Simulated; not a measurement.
SnAu (Yuanjiangite):

```xyz
4
Lattice="4.3140 0.0000 0.0000 -2.1570 3.7360 0.0000 0.0000 0.0000 5.5120" Properties=species:S:1:pos:R:3 pbc="T T T"
Au    0.0000    0.0000    2.7560
Au    0.0000    0.0000    0.0000
Sn    2.1570    1.2453    4.1340
Sn    0.0000    2.4907    1.3780
```

Base run:

```yaml
Program: an electronic-structure code
Functional: PBEsol
Potentials_or_basis: built-in PAW
Cutoff: 420 eV
Density_cutoff: 1680 eV
k_mesh: 7 × 7 × 5
Occupations: fermi-dirac, width 0.05 eV
Spin: spin-orbit coupling, no magnetisation
```

Its results: band gap on the k mesh none (metal or under the smearing width); pressure 0.7 GPa.

Problem. The run is repeated on the same cell with these changes: functional from PBEsol to r2SCAN; cutoff from 420 eV to 500 eV; density cutoff from 1680 eV to 2000 eV; k mesh from 7 × 7 × 5 to 5 × 5 × 4. What comes out?

Solution. Band gap on the k mesh none (metal or under the smearing width); pressure 2.6 GPa.

Several settings changed at once, so the effect can't be laid on one alone.

Caveats: the PAW data sets come from PBE, with cores solved anew for the run's functional, which leaves a small shift of forces and pressure.

Not every run made on this cell is shown here.

Time and hardware: of two timed runs behind this (inputs of 4 atoms), the shorter took 1.7 min of wall time and the longer 2.4 min, on 2 threads of Intel Xeon Platinum 8259CL (Skylake/Cascade Lake) or Intel Xeon at 2.5 GHz (Skylake/Cascade Lake). The hosts were shared, and the program was a development build.
